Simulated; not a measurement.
# CaSi under changes of volume

One of the cells (24.217 Å³/atom); the others are scaled copies at fixed shape and fractional positions:

```
Ca Si
1.0
     2.29500   -5.39750    0.00000
     2.29500    5.39750    0.00000
     0.00000    0.00000    3.91000
Ca Si
2 2
Direct
  0.36000 0.64000 0.25000
  0.64000 0.36000 0.75000
  0.07000 0.93000 0.25000
  0.93000 0.07000 0.75000
```

* Program: an electronic-structure code
* Functional: PBEsol
* Potentials or basis: all-electron LAPW, scalar-relativistic
* Cutoff: 188 eV (chosen from the basis error)
* Basis error allowed: 0.001 eV/atom
* k mesh: 6 × 6 × 7
* Occupations: fermi-dirac, width 0.05 eV
* Spin: no spin polarisation

```csv
volume (Å³/atom),energy over the lowest point (meV/atom),pressure (GPa),largest force (eV/Å)
22.764,0.00,0.6,0.062
23.248,0.09,-0.6,0.112
23.733,3.76,-1.8,0.158
24.217,10.64,-2.8,0.200
24.701,?,?,?
25.186,32.74,-4.5,0.274
25.670,47.37,-5.2,0.307
```

What does the run at 24.701 Å³/atom give?

Energy over the lowest point 20.40 meV/atom; pressure -3.7 GPa; largest force 0.239 eV/Å.

Worked out: A Birch-Murnaghan fit of order 3 (a polynomial in V^(-2/3)) to the other rows has its minimum at 22.99 Å³/atom with B0 = V·E''(V) = 60 GPa and B' = 4.2 at fixed shape and positions, which overstates the stiffness. It gives 20.39 meV/atom at 24.701 Å³/atom, against the run's 20.40, and -dE/dV = -3.7 GPa, against -3.7.

Energies are extrapolated to zero smearing.

The runs don't all hold the same shells in valence.

Timing: 7 timed runs behind this (PBEsol single point; inputs of 4 atoms) needed 8.4 to 11 s of wall time each (median 10 s), on 2 threads of Arm Neoverse V2. Launch command: `dft run input.yaml --threads 2 --pin off --max-ram 8192MiB --backend cpu --events-out ev --progress --plain --runs-dir out`. The hosts were shared, so the times are rough. The program was a development build.
